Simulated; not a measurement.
# YbSe (Fm-3m): notebook, part 2 of 2

Earlier steps stand in the parts before.

## Step 3: Projected density of states, r2SCAN+U, collinear spin, ferromagnetic start

input.yaml

```yaml
crystal:
  lattice:
    - [0.0, 2.9335, 2.9335]
    - [2.9335, 0.0, 2.9335]
    - [2.9335, 2.9335, 0.0]
  atoms:
    - { symbol: Yb, position: [0.0, 0.0, 0.0], spin: 1.0 }
    - { symbol: Se, position: [0.5, 0.5, 0.5] }
hamiltonian:
  xc: r2scan
  pseudopotentials: { kind: paw }
  hubbard: { sites: [{ species: Yb, l: f, u_eff: 6.0 }] }
magnetization:
  spin_polarized: true
kpoints:
  mp_grid: { grid: [8, 8, 8] }
scf:
  occupations: { method: fermi_dirac, width: 0.05 }
  n_extra_bands: 6
output:
  forces: true
  stress: true
  eigenvalues: true
  dos: { projected: true, de: 0.05, nscf_kmesh: { grid: [12, 12, 12] } }
```

Potentials or basis: built-in PAW.

Launch:

```bash
$ dft run input.yaml --threads 2 --pin off --max-ram 5632MiB --backend cpu --events-out ev --progress --plain --runs-dir out
```

Wall time 9.8 s (2 threads of Intel Xeon 6975P-C (Granite Rapids), shared host); peak memory 0.65 GiB.

It converged, with:

| Quantity | Value |
| --- | --- |
| Free energy | -19288.2543 eV |
| Pressure | 1.6 GPa |
| Band gap on the k mesh | 1.18 eV, indirect (least direct gap 1.61 eV) |
| Net moment | 0.00 μB per cell |
| Absolute moment | 0.00 μB per cell |

Levels at points of the mesh, in eV from the valence-band top:
Spin up:
```csv
k point,band 16,band 17,band 18,band 19,band 20,band 21,band 22,band 23,band 24,band 25
"(0.00, 0.00, 0.00)",-0.74,-0.74,0.00,0.00,0.00,2.72,3.34,3.34,3.34,4.37
"(0.00, 0.00, -0.50)",-0.84,-0.77,-0.77,-0.74,-0.74,4.38,6.01,6.39,6.39,8.19
"(0.00, -0.50, -0.50)",-0.78,-0.78,-0.76,-0.43,-0.43,1.18,4.20,5.66,7.45,7.50
```
Spin down:
```csv
k point,band 16,band 17,band 18,band 19,band 20,band 21,band 22,band 23,band 24,band 25
"(0.00, 0.00, 0.00)",-0.74,-0.74,0.00,0.00,0.00,2.72,3.34,3.34,3.34,4.37
"(0.00, 0.00, -0.50)",-0.84,-0.77,-0.77,-0.74,-0.74,4.38,6.01,6.39,6.39,8.19
"(0.00, -0.50, -0.50)",-0.78,-0.78,-0.76,-0.43,-0.43,1.18,4.20,5.66,7.45,7.50
```

States per cell in windows of 1 eV (zero at the valence-band top; states under -8 eV left out):
| from (eV) | up | down | Yb 4f up | Yb 4f down | Yb 5d up | Yb 5d down | Se 4p up | Se 4p down |
| --- | --- | --- | --- | --- | --- | --- | --- | --- |
| -8.0 | 0.00 | 0.00 | 0.00 | 0.00 | 0.00 | 0.00 | 0.00 | 0.00 |
| -7.0 | 0.00 | 0.00 | 0.00 | 0.00 | 0.00 | 0.00 | 0.00 | 0.00 |
| -6.0 | 0.00 | 0.00 | 0.00 | 0.00 | 0.00 | 0.00 | 0.00 | 0.00 |
| -5.0 | 0.29 | 0.29 | 0.00 | 0.00 | 0.07 | 0.07 | 0.17 | 0.17 |
| -4.0 | 0.71 | 0.71 | 0.01 | 0.01 | 0.11 | 0.11 | 0.51 | 0.51 |
| -3.0 | 1.89 | 1.89 | 0.15 | 0.15 | 0.30 | 0.30 | 1.40 | 1.40 |
| -2.0 | 0.10 | 0.10 | 0.03 | 0.03 | 0.01 | 0.01 | 0.06 | 0.06 |
| -1.0 | 7.00 | 7.00 | 6.78 | 6.78 | 0.06 | 0.06 | 0.15 | 0.15 |
| 0.0 | 0.00 | 0.00 | 0.00 | 0.00 | 0.00 | 0.00 | 0.00 | 0.00 |
| 1.0 | 0.06 | 0.06 | 0.00 | 0.00 | 0.05 | 0.05 | 0.00 | 0.00 |
| 2.0 | 0.24 | 0.24 | 0.00 | 0.00 | 0.20 | 0.20 | 0.02 | 0.02 |
| 3.0 | 0.55 | 0.55 | 0.00 | 0.00 | 0.40 | 0.40 | 0.04 | 0.04 |
| 4.0 | 0.76 | 0.76 | 0.00 | 0.00 | 0.48 | 0.48 | 0.04 | 0.04 |
| 5.0 | 1.31 | 1.31 | 0.00 | 0.00 | 0.79 | 0.79 | 0.09 | 0.09 |
| 6.0 | 1.45 | 1.45 | 0.00 | 0.00 | 1.00 | 1.00 | 0.14 | 0.14 |
| 7.0 | 1.12 | 1.12 | 0.00 | 0.00 | 0.65 | 0.65 | 0.08 | 0.08 |

Eigenvalues of the final occupation matrices:
```tsv
site	spin	trace	eigenvalues
site 1	1	6.98	1.00 1.00 1.00 1.00 1.00 1.00 1.00
site 1	2	6.98	1.00 1.00 1.00 1.00 1.00 1.00 1.00
```

Caveat: the magnetic or orbital state may not be the lowest; spin-orbit coupling is left out, which moves the levels of the heavy elements; the PAW data sets come from PBE, with cores solved anew for the run's functional, which leaves a small shift of forces and pressure; the density of states is complete only up to the lowest level of the last band computed; the starting moments weren't kept. The state reached can hang on the start; a lower one may exist.

## Step 4: Projected density of states, r2SCAN+U, collinear spin, ferromagnetic start

Edit input.yaml of step 3 so:

```diff
@@ -11,3 +11,3 @@
   pseudopotentials: { kind: paw }
-  hubbard: { sites: [{ species: Yb, l: f, u_eff: 6.0 }] }
+  hubbard: { sites: [{ species: Yb, l: f, u_eff: 8.0 }] }
 magnetization:
@@ -24 +24,5 @@
   dos: { projected: true, de: 0.05, nscf_kmesh: { grid: [12, 12, 12] } }
+  write_density: true
+  write_potential: true
+  elf: true
+  volumetric_format: npy
```

Potentials or basis: built-in PAW.

Launch:

```bash
$ dft run input.yaml --threads 2 --pin off --max-ram 5632MiB --backend cpu --events-out ev --progress --plain --runs-dir out
```

The log of the run:

```text
Warning: RAYON_NUM_THREADS=2 ignored (pool sized by the plan → 2); use --threads N
Yb: projections on atomic orbitals take those of the free atom [Kr 4d10] 4f14 5s2 5p6 5d0 6s2, of charge +0.00 (hamiltonian.pseudopotentials.projection_atoms); the dataset's partial waves leave at most 1.5e-4 of an orbital's norm unspanned inside its sphere
Se: projections on atomic orbitals take those of the free atom [Ar] 3d10 4s2 4p4, of charge +0.00 (hamiltonian.pseudopotentials.projection_atoms); the dataset's partial waves leave at most 2.3e-6 of an orbital's norm unspanned inside its sphere
scf.n_extra_bands = 6 over 20 filled bands (N_el = 40.0): the run solves 26 bands
Engine: dft, x86_64-unknown-linux-gnu
Pseudopotentials: kind: paw
Pseudopotential: Yb, paw, valence charge 24, recommended cutoff 500 eV (meta_gga), Yb.paw
Pseudopotential: Se, paw, valence charge 16, recommended cutoff 500 eV (meta_gga), Se.paw
Functional definition: r2SCAN
  parameter k0 = 0.174
  parameter k1 = 0.065
  parameter a1 = 4.9479
  exchange = r2scan_x(k0 = k0, k1 = k1, a1 = a1)
  correlation = r2scan_c
Crystal: 2 atoms, lattice volume = 50.488 Å³
Basis set: ecut = 500 eV, 1243 PW (Γ), exchange–correlation on 128×128×128 points (64 copies of the dense FFT grid, shifted against one another)
Bands: 26, of which v1, the nominal top of the filled ones, is band 20 counted from 1 (19 counted from 0)
Symmetry: 48 space group operations
Space group: Fm-3m (ITA 225), of the structure as read, at distance tolerance 3.7e-5 Å
[... 58 lines left out ...]
  E_vxc        = -335.260638  (∫ρ·V_xc dr)
  E_hubbard    = 0.114463  (on-site DFT+U / exact-exchange correction)
  E_vhub       = -55.656349  (the Hubbard potential's part of the band-sum identity)
  E_paw        = -9297.256697  (= ΣΔE_a)
  E_vpaw       = 312.761658  (= ΣTr[D̂ρ^β])
  E_aug_tail   = -0.000217  (compensation charges beyond the density's cutoff)
  E_vtau       = 19.019159  (kinetic-family band-sum trace: ∫τ·v_τ [+ j·A + Jᵃ·Aᵃ] dr)
  E_ewald      = -5708.218885
  E_core_change = -0.915564  (= ΣΔE_core)
  E_smearing   = -0.000000  (= −TS)
  E_closure    = -0.000000  (closes the sum)
  Σ components = -19288.221105   (vs F -19288.221105, Δ=0.00e0)
--- Forces (eV/Å), atoms counted from 1 ---
  atom   1  Yb    -0.00000000     0.00000000     0.00000000
  atom   2  Se     0.00000000     0.00000000     0.00000000
  max |Σ_I F_I| component: 2.45e-30 eV/Å
--- Stress (GPa, compression-positive) ---
        1.981752      -0.000000      -0.000000
       -0.000000       1.981752       0.000000
        0.000000      -0.000000       1.981752
  P = ⅓ Tr σ = 1.9818 GPa (19.818 kbar)
--- Band table (eV; the first three rows and the last of 58) ---
  k-point 0 ↑: bands = ["-39.7731", "-36.4656", "-36.4656", "-36.4585", "-36.4585", "-36.4585", "-11.7082", "-11.7082", "-11.7082", "-2.3057", "8.9082", "8.9082", "8.9082", "9.4601", "9.5813", "9.5813", "9.5813", "10.8111", "10.8111", "10.8111", "13.9386", "14.5670", "14.5670", "14.5670", "15.6012", "15.6012"]
  k-point 1 ↑: bands = ["-39.7725", "-36.4656", "-36.4656", "-36.4585", "-36.4585", "-36.4585", "-11.7362", "-11.7099", "-11.7099", "-2.1829", "8.6131", "8.8906", "8.8906", "9.4693", "9.5675", "9.5675", "9.5818", "10.2391", "10.5165", "10.5165", "14.3755", "14.8737", "14.8737", "15.1531", "16.1677", "16.1677"]
  k-point 2 ↑: bands = ["-39.7711", "-36.4657", "-36.4657", "-36.4584", "-36.4584", "-36.4584", "-11.8021", "-11.7138", "-11.7138", "-1.8717", "7.7033", "8.8298", "8.8298", "9.4863", "9.5354", "9.5354", "9.5831", "9.7568", "9.9991", "9.9991", "14.5912", "15.6557", "15.6557", "16.8937", "17.5676", "17.5676"]
  k-point 28 ↓: bands = ["-39.7684", "-36.4656", "-36.4651", "-36.4584", "-36.4584", "-36.4582", "-11.8002", "-11.8002", "-11.7717", "-1.5088", "8.0103", "8.1355", "8.1355", "9.5313", "9.5313", "9.5635", "9.5642", "9.5642", "9.5713", "9.7140", "15.4716", "15.4716", "16.2654", "18.1485", "18.7678", "20.7889"]
Occupation matrices written to <dir>
```

It took 12 s on 2 threads of Intel Xeon 6975P-C (Granite Rapids), shared host; peak memory 0.65 GiB.

Results:

- Free energy: -19288.2211 eV
- Pressure: 2.0 GPa
- Band gap on the k mesh: 1.59 eV, indirect (least direct gap 2.25 eV)
- Net moment: 0.00 μB per cell
- Absolute moment: 0.00 μB per cell

States per cell in windows of 1 eV (zero at the valence-band top; states under -8 eV left out):
```
from (eV)    up  down  Yb 4f down  Yb 4f up  Yb 5d up  Yb 5d down  Se 4p up  Se 4p down
     -8.0  0.00  0.00        0.00      0.00      0.00        0.00      0.00        0.00
     -7.0  0.00  0.00        0.00      0.00      0.00        0.00      0.00        0.00
     -6.0  0.00  0.00        0.00      0.00      0.00        0.00      0.00        0.00
     -5.0  0.09  0.09        0.00      0.00      0.02        0.02      0.05        0.05
     -4.0  0.83  0.83        0.03      0.03      0.14        0.14      0.56        0.56
     -3.0  1.97  1.97        0.39      0.39      0.27        0.27      1.27        1.27
     -2.0  6.37  6.37        6.12      6.12      0.06        0.06      0.18        0.18
     -1.0  0.73  0.73        0.44      0.44      0.04        0.04      0.24        0.24
      0.0  0.00  0.00        0.00      0.00      0.00        0.00      0.00        0.00
      1.0  0.02  0.02        0.00      0.00      0.02        0.02      0.00        0.00
      2.0  0.18  0.18        0.00      0.00      0.16        0.16      0.01        0.01
      3.0  0.45  0.45        0.00      0.00      0.34        0.34      0.03        0.03
      4.0  0.68  0.68        0.00      0.00      0.45        0.45      0.04        0.04
      5.0  1.11  1.11        0.00      0.00      0.67        0.67      0.07        0.07
      6.0  1.34  1.34        0.00      0.00      0.91        0.91      0.12        0.12
      7.0  1.49  1.49        0.00      0.00      0.97        0.97      0.11        0.11
```

Eigenvalues of the final occupation matrices:
| site | spin | trace | eigenvalues |
| --- | --- | --- | --- |
| site 1 | 1 | 6.99 | 1.00 1.00 1.00 1.00 1.00 1.00 1.00 |
| site 1 | 2 | 6.99 | 1.00 1.00 1.00 1.00 1.00 1.00 1.00 |

Caveat: the magnetic or orbital state may not be the lowest; spin-orbit coupling is left out, which moves the levels of the heavy elements; the PAW data sets come from PBE, with cores solved anew for the run's functional, which leaves a small shift of forces and pressure; the density of states is complete only up to the lowest level of the last band computed; the starting moments weren't kept.

## Step 5: Summary

```tsv
U	gap on the mesh (eV)	pressure (GPa)	moment (μB)
Yb f U = 5 eV	0.91	1.3	0.00
Yb f U = 6 eV	1.18	1.6	0.00
Yb f U = 8 eV	1.59	2.0	0.00
```

Alike in all rows: task projected density of states; level r2SCAN+U; potentials or basis built-in PAW; spin collinear, ferromagnetic start; cell as given; k mesh 8 × 8 × 8; cutoff (eV) 500; smearing fermi-dirac 0.05 eV.

On the cell as given the gap runs from 0.91 eV (r2SCAN+U) to 1.59 eV (r2SCAN+U).

Caveats: the magnetic or orbital state may not be the lowest; spin-orbit coupling is left out, which moves the levels of the heavy elements; the PAW data sets come from PBE, with cores solved anew for the run's functional, which leaves a small shift of forces and pressure; the density of states is complete only up to the lowest level of the last band computed; the starting moments weren't kept.

Absolute energies hang on the potentials; compare differences alone.
